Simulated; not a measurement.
# Will Ni and Co mix in NiO?

Method: DFT PBE, scalar-relativistic, plane waves, PAW. Settings: 420 eV cutoff, 8×8×8 k-mesh, Gaussian smearing of 0.10 eV, collinear spin.

Reference structure (relaxed):

```yaml
crystal:
  lattice:
    - [4.21725, 0.00000, 0.00000]
    - [0.00000, -4.21725, 0.00000]
    - [0.00000, 0.00000, -4.21725]
  atoms:
    - { symbol: Ni, position: [0.00000, 0.00000, 0.00000] }
    - { symbol: Ni, position: [0.50000, 0.50000, 0.00000] }
    - { symbol: Ni, position: [0.50000, 0.00000, 0.50000] }
    - { symbol: Ni, position: [0.00000, 0.50000, 0.50000] }
    - { symbol: O, position: [0.50000, 0.00000, 0.00000] }
    - { symbol: O, position: [0.00000, 0.50000, 0.00000] }
    - { symbol: O, position: [0.00000, 0.00000, 0.50000] }
    - { symbol: O, position: [0.50000, 0.50000, 0.50000] }
```

Co takes some of the 4 Ni sites (atoms counted from 1 above); cell and atoms relax within the symmetry of each ordered start. Mixing energies are taken at zero smearing, per mixed site, over the two end members in this structure (Fm-3m (225); 9.38 and 9.58 Å³/atom), which needn't be the usual structure of either. At x = 0.250, 0.500, 0.750 symmetry holds every atom in place, so bonds can't adjust to the two sizes, and ΔH, Ω and T_c can come out far too high.

Starting moments were lost in some runs.

The lowest cell of each fraction:

```json
{"x(Co)": "0.250", "sites with Co": "3", "ΔH (meV/site)": "30.4"}
{"x(Co)": "0.500", "sites with Co": "1 3", "ΔH (meV/site)": "22.4"}
{"x(Co)": "0.750", "sites with Co": "2 3 4", "ΔH (meV/site)": "17.0"}
```

**Question.** Read these as a regular solution, ΔH = Ω x(1 − x). What Ω does each fraction give, and does one Ω describe them?

**Answer.**
```
x(Co) x(1 − x)  Ω (meV) ideal entropy (k_B/site)
0.250    0.1875      162                     0.562
0.500    0.2500       90                     0.693
0.750    0.1875       91                     0.562
```

A least-squares fit gives Ω = 109 meV. The values spread by 72 meV, so the parabola is a rough summary: ordered cells differ in their arrangement as well as their fraction, and the curve can be lopsided.

**Question.** What does that say about mixing at finite temperature?

**Answer.** Ω > 0 means a miscibility gap at low temperature. With ideal entropy the free energy Ωx(1 − x) + k_BT[x ln x + (1 − x) ln(1 − x)] loses its double well at T_c = Ω/2k_B = 630 K. At 1000 K the spinodal, x(1 − x) = k_BT/2Ω, has no solution, so the solution is stable at all fractions. The end members differ by 0.7 % in mean lattice spacing, so size alone isn't the obvious source of Ω. The estimate takes small ordered cells for a random alloy and leaves out vibrations, short-range order, melting and other structures, so it gives a scale, not a phase diagram.

Cost: 5 runs of about 14 core-minutes in all, on Intel Xeon 6975P-C (Granite Rapids) (shared hosts).